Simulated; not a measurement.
input.yaml

```yaml
crystal:
  lattice:
    - [7.8211035531, 0.0, 0.0]
    - [0.0, 3.72261652, 0.0]
    - [-3.5564979687, 0.0, 9.8057017212]
  atoms:
    - { symbol: Ta, position: [0.2088641, 0.75, 0.69876021] }
    - { symbol: Ta, position: [0.7911359, 0.25, 0.30123979] }
    - { symbol: Ni, position: [0.59584864, 0.75, 0.09188177], spin: 2.0 }
    - { symbol: Ni, position: [0.40415136, 0.25, 0.90811823], spin: 2.0 }
    - { symbol: Ni, position: [0.96273063, 0.25, 0.56577746], spin: 2.0 }
    - { symbol: Ni, position: [0.03726937, 0.75, 0.43422254], spin: 2.0 }
    - { symbol: Te, position: [0.05783674, 0.25, 0.82751375] }
    - { symbol: Te, position: [0.94216326, 0.75, 0.17248625] }
    - { symbol: Te, position: [0.42806589, 0.25, 0.15944644] }
    - { symbol: Te, position: [0.57193411, 0.75, 0.84055356] }
    - { symbol: Te, position: [0.72790378, 0.75, 0.49430077] }
    - { symbol: Te, position: [0.27209622, 0.25, 0.50569923] }
basis:
  ecutwfc: 420
kpoints:
  mp_grid: { grid: [4, 6, 2] }
hamiltonian:
  xc: pbe
  dispersion: d3bj
scf:
  occupations: { method: gaussian, width: 0.1 }
  lower_state_search: "off"
output:
  forces: true
  stress: true
  eigenvalues: true
  populations: true
magnetization:
  spin_polarized: true
```

Launched with
```bash
dft run input.yaml --threads 2 --pin off --max-ram 5120MiB --backend cpu --events-out ev --progress --plain --runs-dir out
```

Method: DFT PBE+D3(BJ), scalar-relativistic, plane waves, PAW.

Part of what the program printed, abridged (final results; tables in files aren't shown):

```
WARN: the starting moments were not kept: the SCF closed with an absolute magnetisation of 2.3e-5 μB, where they sum to 8 μB in size (4 sites). That is at most 0.1 of that sum. Measured as dr2_m measures the in/out step, that magnetisation stands 4.0e-11 eV from none, at or under the dr2_threshold of 1.0e-7 eV: it is no larger than a step whose dr2_m would equal this threshold. The system may hold no moment; this SCF shows only that its start led to no more than that. To try another start: raise the starting moments (crystal.atoms[].spin, magnetization.per_species, magnetization.initial_magnetization, or on a non-collinear deck that types none of these the spinor_matrix: blocks that start it ...
SCF 1 converged in 25 iterations: F = -85112.743520 eV  dr2 = 2.10e-9
SCF converged after 25 iterations
Magnetization:  0.0000 μB (97.0000 up, 97.0000 down)
Absolute magnetization: 0.0000 μB (∫|ρ↑−ρ↓|, with the PAW one-centre terms)
Spin contamination: 0.0000 ħ² per cell (⟨S²⟩ above its minimum at these occupations)
Per-site moments (μB) at R_I (Å): [(-3.00790213e-6, 1.08274034), (-3.00790213e-6, 1.08274034), (1.70615903e-6, 1.03649848), (1.70615903e-6, 1.03649848), (-4.41544054e-7, 1.02983200), (-4.41544054e-7, 1.02983200), (4.47729313e-7, 1.05088542), (4.47729313e-7, 1.05088542), (3.21031435e-7, 1.03649848), (3.21031434e-7, 1.03649848), (1.27876651e-7, 1.04840627), (1.27876651e-7, 1.04840627)]
Free energy (F): -85112.743520 eV
Harris-Foulkes:  -85112.743520 eV  (|F-HF|=1.11e-9)
Internal energy: -85112.726014 eV  (E = F + TS)
E sigma→0 (E₀):  -85112.734767 eV
Entropy (-TS):   -0.017506 eV (-1.459 meV/atom)
Fermi energy:    11.275425 eV
--- Per-component energies (eV) ---
  E_band       = -3389.911875
  E_kinetic    = 2958.752223
  E_local      = -35407.144239  (includes V_loc(G=0)·N_el)
  E_nonlocal   = 725.153109
  E_hartree    = 17222.585961
  E_xc         = -1524.032845
  E_vxc        = -1473.461328  (∫ρ·V_xc dr)
  E_paw        = -51303.707956  (= ΣΔE_a)
  E_vpaw       = -4638.388251  (= ΣTr[D̂ρ^β])
  E_aug_tail   = 0.001185  (compensation charges beyond the density's cutoff)
  E_ewald      = -17778.993656
  E_disp       = -5.339795  (pairwise vdW)
  E_smearing   = -0.017506  (= −TS)
--- Forces (eV/Å), atoms counted from 1 ---
  atom   1  Ta     0.04964867     0.00000000     0.01007945
  atom   2  Ta    -0.04964867     0.00000000    -0.01007945
  atom   3  Ni     0.06282320     0.00000000     0.02316594
  atom   4  Ni    -0.06282320     0.00000000    -0.02316594
  atom   5  Ni    -0.05507073     0.00000000     0.09870569
  atom   6  Ni     0.05507073     0.00000000    -0.09870569
  atom   7  Te    -0.22694368     0.00000000     0.15871555
  atom   8  Te     0.22694368     0.00000000    -0.15871555
  atom   9  Te    -0.32154824     0.00000000     0.08930443
  atom  10  Te     0.32154824     0.00000000    -0.08930443
  atom  11  Te    -0.26287472     0.00000000     0.01472908
  atom  12  Te     0.26287472     0.00000000    -0.01472908
--- Stress (GPa, compression-positive) ---
       -0.618508       0.000000      -0.189635
        0.000000      -1.202423       0.000000
       -0.189635       0.000000      -1.104672
  P = ⅓ Tr σ = -0.9752 GPa (-9.752 kbar)
--- Band table (eV; the first three rows and the last of 48) ---
  k-point 0 ↑: bands = ["-91.9124", "-91.9014", "-91.5991", "-91.5959", "-57.0376", "-57.0373", "-52.4797", "-52.4747", "-52.3372", "-52.2782", "-52.2058", "-52.1666", "-52.1058", "-52.1039", "-52.0330", "-52.0152", "-51.9214", "-51.9063", "-25.7496", "-25.7486", "-25.7458", "-25.7456", "-25.6859", "-25.6854", "-25.6829", "-25.6828", "-25.6630", "-25.6623", "-25.5713", "-25.5710", "-25.5509", "-25.5503", "-25.5501", "-25.5501", "-25.5400", "-25.5398", "-25.5398", "-25.5395", "-25.5167", "-25.5166", "-25.4960", "-25.4960", "-25.4884", "-25.4883", "-25.4761", "-25.4756", "-25.4529", "-25.4525", "-23.5609", "-23.5606", "-23.5448", "-23.5446", "-23.4951", "-23.4917", "-1.6044", "-0.6579", "-0.63 ...
  k-point 1 ↑: bands = ["-91.9124", "-91.9014", "-91.5991", "-91.5959", "-57.0376", "-57.0373", "-52.4797", "-52.4747", "-52.3372", "-52.2782", "-52.2058", "-52.1666", "-52.1058", "-52.1039", "-52.0330", "-52.0152", "-51.9214", "-51.9063", "-25.7496", "-25.7486", "-25.7458", "-25.7456", "-25.6859", "-25.6854", "-25.6829", "-25.6828", "-25.6630", "-25.6623", "-25.5712", "-25.5710", "-25.5509", "-25.5503", "-25.5501", "-25.5501", "-25.5399", "-25.5398", "-25.5398", "-25.5395", "-25.5167", "-25.5166", "-25.4960", "-25.4960", "-25.4884", "-25.4883", "-25.4761", "-25.4756", "-25.4529", "-25.4525", "-23.5608", "-23.5607", "-23.5448", "-23.5445", "-23.4950", "-23.4918", "-1.4539", "-1.1590", "-0.47 ...
  k-point 2 ↑: bands = ["-91.9116", "-91.9021", "-91.5989", "-91.5961", "-57.0373", "-57.0370", "-52.4795", "-52.4752", "-52.3346", "-52.2848", "-52.2006", "-52.1679", "-52.1057", "-52.1041", "-52.0321", "-52.0167", "-51.9202", "-51.9071", "-25.7503", "-25.7494", "-25.7436", "-25.7435", "-25.6859", "-25.6854", "-25.6839", "-25.6839", "-25.6622", "-25.6616", "-25.5697", "-25.5693", "-25.5513", "-25.5511", "-25.5484", "-25.5478", "-25.5404", "-25.5402", "-25.5398", "-25.5397", "-25.5181", "-25.5180", "-25.4949", "-25.4948", "-25.4890", "-25.4890", "-25.4759", "-25.4754", "-25.4526", "-25.4522", "-23.5634", "-23.5630", "-23.5544", "-23.5535", "-23.4931", "-23.4903", "-1.3585", "-0.4805", "-0.45 ...
  k-point 23 ↓: bands = ["-91.9069", "-91.9069", "-91.5975", "-91.5975", "-57.0362", "-57.0362", "-52.4777", "-52.4777", "-52.3145", "-52.3145", "-52.1795", "-52.1795", "-52.1051", "-52.1051", "-52.0252", "-52.0252", "-51.9131", "-51.9131", "-25.7521", "-25.7521", "-25.7374", "-25.7374", "-25.6874", "-25.6874", "-25.6857", "-25.6857", "-25.6595", "-25.6595", "-25.5653", "-25.5653", "-25.5536", "-25.5536", "-25.5423", "-25.5423", "-25.5412", "-25.5412", "-25.5394", "-25.5394", "-25.5211", "-25.5211", "-25.4926", "-25.4926", "-25.4898", "-25.4898", "-25.4751", "-25.4751", "-25.4515", "-25.4515", "-23.6140", "-23.6140", "-23.5381", "-23.5381", "-23.4867", "-23.4867", "-0.0219", "-0.0219", "0.01 ...
--- Löwdin populations: 12 sites ---
  site symbol q [e]    m [muB]
     0     Ta     12.8392     0.0000
     1     Ta     12.8392     0.0000
     2     Ni     17.6053     0.0000
     3     Ni     17.6053     0.0000
     4     Ni     17.6246     0.0000
     5     Ni     17.6246     0.0000
     6     Te     16.0473     0.0000
     7     Te     16.0473     0.0000
     8     Te     16.0818     0.0000
     9     Te     16.0818     0.0000
    10     Te     16.0655     0.0000
    11     Te     16.0655     0.0000
  spilling = 0.007591 (of n_electrons = 194.000000)
```

The run converged.

Time: 2.5 min on 2 threads of Arm Neoverse V1, with other jobs on the host, peak memory 1.4 GiB.

The k mesh is coarse. Spin-orbit coupling is left out, which matters for the bands of heavy elements. Moments started parallel, and an antiferromagnetic order may lie lower.